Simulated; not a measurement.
**FeAs2: the band gap up the ladder of functionals**

One table from this session's results is given with a row withheld; the runs are named, their logs left out.

The runs shown are made with an electronic-structure code. PAW datasets, plane waves. Spin-unpolarised throughout; all numbers are computed.

## The system as given

The cell was relaxed beforehand with r2SCAN.

It is orthorhombic, Pnnm (No. 58); a = 5.250 Å, b = 5.967 Å, c = 2.872 Å in the conventional setting, 15.00 Å³ an atom. Fe has 6 As at 2.36 Å; As has 3 Fe at 2.36 Å and 1 As at 2.49 Å.

Structure file:

```
CELL_PARAMETERS angstrom
5.25015 0.00000 0.00000
0.00000 5.96657 0.00000
0.00000 0.00000 2.87227
ATOMIC_POSITIONS crystal
Fe 0.00000 0.00000 0.00000
Fe 0.50000 0.50000 0.50000
As 0.17867 0.36303 0.00000
As 0.82133 0.63697 0.00000
As 0.67867 0.13697 0.50000
As 0.32133 0.86303 0.50000
```

Set-up of the first run:

Contents of input.yaml:

```yaml
crystal:
  lattice:
    - [5.2501486907, 0.0, 0.0]
    - [0.0, 5.9665710599, 0.0]
    - [0.0, 0.0, 2.8722739923]
  atoms:
    - { symbol: Fe, position: [0.0, 0.0, 0.0] }
    - { symbol: Fe, position: [0.5, 0.5, 0.5] }
    - { symbol: As, position: [0.1786698777, 0.3630317125, 0.0] }
    - { symbol: As, position: [0.8213301223, 0.6369682875, 0.0] }
    - { symbol: As, position: [0.6786698777, 0.1369682875, 0.5] }
    - { symbol: As, position: [0.3213301223, 0.8630317125, 0.5] }
kpoints:
  mp_grid: { grid: [6, 4, 8] }
  band_path:
    path:
      - [[0.0, 0.0, 0.0], [0.5, -1.436545964462e-34, 1.177107436732e-35], [0.5, 0.5, -2.436495399876e-35], [7.12106652391e-51, 0.5, -3.613602836608e-35], [0.0, 0.0, 0.0], [-6.427675103577e-52, -1.447905692558e-50, 0.5], [0.5, -1.436545964462e-34, 0.5], [0.5, 0.5, 0.5], [2.760302212304e-51, 0.5, 0.5], [-6.427675103577e-52, -1.447905692558e-50, 0.5]]
      - [[0.5, -1.436545964462e-34, 1.177107436732e-35], [0.5, -1.436545964462e-34, 0.5]]
      - [[7.12106652391e-51, 0.5, -3.613602836608e-35], [2.760302212304e-51, 0.5, 0.5]]
      - [[0.5, 0.5, -2.436495399876e-35], [0.5, 0.5, 0.5]]
    npoints: 10
hamiltonian:
  xc: pbe
scf:
  occupations: { method: fermi_dirac, width: 0.02 }
  n_extra_bands: 5
output:
  forces: true
  stress: true
  eigenvalues: true
```

Run with:

```bash
dft run input.yaml --threads 4 --pin off --max-ram 5529MiB --backend cpu --events-out ev --progress --plain --runs-dir out
```

Steps of the session up to this table: Band structure with PBE; r2SCAN at the same geometry; HSE06 at the same geometry; Single point with PBE+SOC; PBE0; LDA; DDH-PBE0; Hartree-Fock at the same geometry.

One of the session's tables, all rows but one given; the rest of the session is left out.

| level | gap (eV) |
| --- | --- |
| PBE | 0.27 |
| r2SCAN | 0.51 |
| HSE06 | 1.33 |
| PBE+SOC | ? |
| PBE0 | 2.02 |
| LDA | 0.22 |
| DDH-PBE0 | 0.47 |
| Hartree-Fock | 5.99 |

**Question.** Estimate the row for PBE+SOC.

**Answer.** gap (eV): 0.25. In the column «gap (eV)» it lies between LDA (0.22) and PBE (0.27).

Meshes: PBE 6×4×8, r2SCAN 6×4×8, HSE06 4×4×6, PBE+SOC 6×4×8, PBE0 4×4×6, LDA 6×4×8, DDH-PBE0 4×4×6, Hartree-Fock 4×4×6

Caveats from the session: Warnings in the runs' records: stress exchange threshold loose, stress scf threshold loose.

Time and hardware: 8 timed runs behind this (inputs of 6 atoms) took 6.3 s to 5 min of wall time each (median 2.3 min), on 4 threads of Arm Neoverse V1. Among them: LDA single point, 6.3 s; PBE band structure, 8 s; r2SCAN single point, 15 s; PBE0 single point, 3.6 min; HSE06 single point, 3.7 min. The times give a sense of scale, and aren't a controlled comparison. The hosts were shared, so the times are rough. The program was a development build.
